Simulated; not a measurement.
**PbS: the effect of functional**

PbS:

```xyz
4
Lattice="2.0375 -5.8690 0.0000 2.0375 5.8690 0.0000 0.0000 0.0000 4.1920" Properties=species:S:1:pos:R:3 pbc="T T T"
Pb    2.0375    4.3364    1.0480
Pb    2.0375   -4.3364    3.1440
S     2.0375    1.7044    1.0480
S     2.0375   -1.7044    3.1440
```

Measurements of this composition are mostly on another form, of space group No. 225.

The cell isn't the ideal one: volume scaled by 0.94.

Alike in all runs:

| Property | Result |
| --- | --- |
| Program | unnamed code |
| Task | single point |
| Potentials or basis | all-electron LAPW, scalar-relativistic |
| Cutoff | 211 eV (chosen from the basis error) |
| Basis error allowed | 0.002 eV/atom |
| k mesh | 7 × 7 × 6 |
| Occupations | fermi-dirac, width 0.05 eV |
| Spin | no spin polarisation |

```csv
functional,gap on the mesh (eV),pressure (GPa),largest force (eV/Å)
LDA,?,?,?
PBEsol,1.02,1.7,0.37
r2SCAN,1.38,3.9,0.41
```

Q: What does the run with functional LDA give?

A: gap on the mesh 0.98 eV; pressure -0.1 GPa; largest force 0.28 eV/Å.

Caveats: spin-orbit coupling is left out, which as a rule narrows the gap of such compounds by several tenths of an eV; an odd mesh through Γ misses points on the zone boundary, where band edges often lie.

Wall times with 4 atoms in the input: LDA single point, 31 s; PBEsol single point, 32 s; r2SCAN single point, 34 s. They ran on 2 threads of Arm Neoverse V1. Launch command: `dft run input.yaml --threads 2 --pin off --max-ram 6144MiB --backend cpu --events-out ev --progress --plain --runs-dir out`. This isn't a like-for-like benchmark. The hosts were shared, so the times are rough. The program was a development build.
